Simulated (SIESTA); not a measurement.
The system is Si.

```xyz
4
Lattice="3.8313 0.0000 0.0000 -1.9157 3.3180 0.0000 0.0000 0.0000 6.3326" Properties=species:S:1:pos:R:3 pbc="T T T"
Si    1.9157    1.1060    5.9336
Si    0.0000    2.2120    2.7673
Si    1.9157    1.1060    3.5653
Si    0.0000    2.2120    0.3990
```

This isn't the form of Si at room conditions, which is diamond.

Base run:

| Property | Result |
| --- | --- |
| Program | SIESTA 5.4.2 |
| Functional | PBEsol |
| Potentials or basis | PseudoDojo 0.4 standard (PBEsol files) |
| Basis | DZP (energy shift 0.003 Ry) |
| Grid cutoff | 500 Ry |
| Energy shift | 0.003 Ry |
| k mesh | 8 × 8 × 4 |
| Occupations | fermi-dirac, width 0.05 eV |
| Spin | no spin polarisation |

Its results: band gap on the k mesh 0.33 eV, indirect (least direct gap 0.97 eV); pressure 0.8 GPa; largest force 0.004 eV/Å.

Q: The run is repeated on the same cell with these changes: functional from PBEsol to LDA; potentials or basis from PseudoDojo 0.4 standard (PBEsol files) to PseudoDojo 0.4 standard (LDA files). What comes out?

A: Band gap on the k mesh 0.36 eV, indirect (least direct gap 0.94 eV); pressure -1.0 GPa; largest force 0.013 eV/Å.

Caveats: the basis of atomic orbitals isn't converged, which shifts pressures, moduli and gaps.

Not every run made on this cell is shown here.

Wall-clock times with 4 atoms in the input: LDA band structure, 2.2 min; PBEsol single point, 2.3 min. They ran on one thread of Intel Xeon at 2.5 GHz (Skylake/Cascade Lake). Launch command of the longer: `siesta < Si.fdf > Si.out 2>&1`. The times give a sense of scale, and aren't a controlled comparison. The hosts were shared with other jobs.
